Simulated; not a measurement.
HgSe:

```xyz
2
Lattice="-0.0570 3.0428 3.0194 3.0123 -0.0731 3.0355 2.9630 3.0095 -0.0237" Properties=species:S:1:pos:R:3 pbc="T T T"
Hg    0.0000    0.0000    0.0000
Se    4.4387    4.4844    4.5234
```

The cell isn't the ideal one: cell strained at random at fixed volume.

| Item | Value |
| --- | --- |
| Program | unnamed code |
| Task | relaxation of the atoms |
| Functional | PBE |
| Dispersion | D3(BJ)+ATM |
| Potentials or basis | all-electron LAPW, point nuclei |
| Basis error allowed | 0.002 eV/atom |
| k mesh | 6 × 6 × 6 |
| Occupations | fermi-dirac, width 0.05 eV |
| Spin | collinear spin, random start, moments held on the sites |
| Starting moments | [-0.17, 0.0] μB |

At the start: volume 28.07 Å³/atom.

**Question.** Where does the relaxation end?

**Answer.** Over 4 steps the energy falls by 4.0 meV/atom; space group P1 (No. 1, to 0.05 Å); moment 0.01 μB per cell.

The path:
| step | energy change (eV) | largest force (eV/Å) |
| --- | --- | --- |
| 1 | 0.0000 | 0.2524 |
| 2 | -0.0075 | 0.0588 |
| 3 | -0.0080 | 0.0019 |
| 4 | -0.0080 | 0.0019 |

Final structure:
```xyz
2
Lattice="-0.0570 3.0428 3.0194 3.0123 -0.0731 3.0355 2.9630 3.0095 -0.0237" Properties=species:S:1:pos:R:3 pbc="T T T"
Hg    0.0111    0.0024    0.0298
Se    4.4276    4.4821    4.4936
```

Caveat: the SCF stop doesn't bound the stress; each atom's moment is held at its typed value, so this isn't a free magnetic state; the starting moments weren't kept.

The run behind this (2 atoms in its input) took 9.6 min on one thread of Arm Neoverse V2, with a peak memory of 0.79 GiB. Launch command: `dft run input.yaml --threads 1 --pin off --max-ram 2560MiB --backend cpu --events-out ev --progress --plain --runs-dir out`. The host was shared with other jobs. The program was a development build.
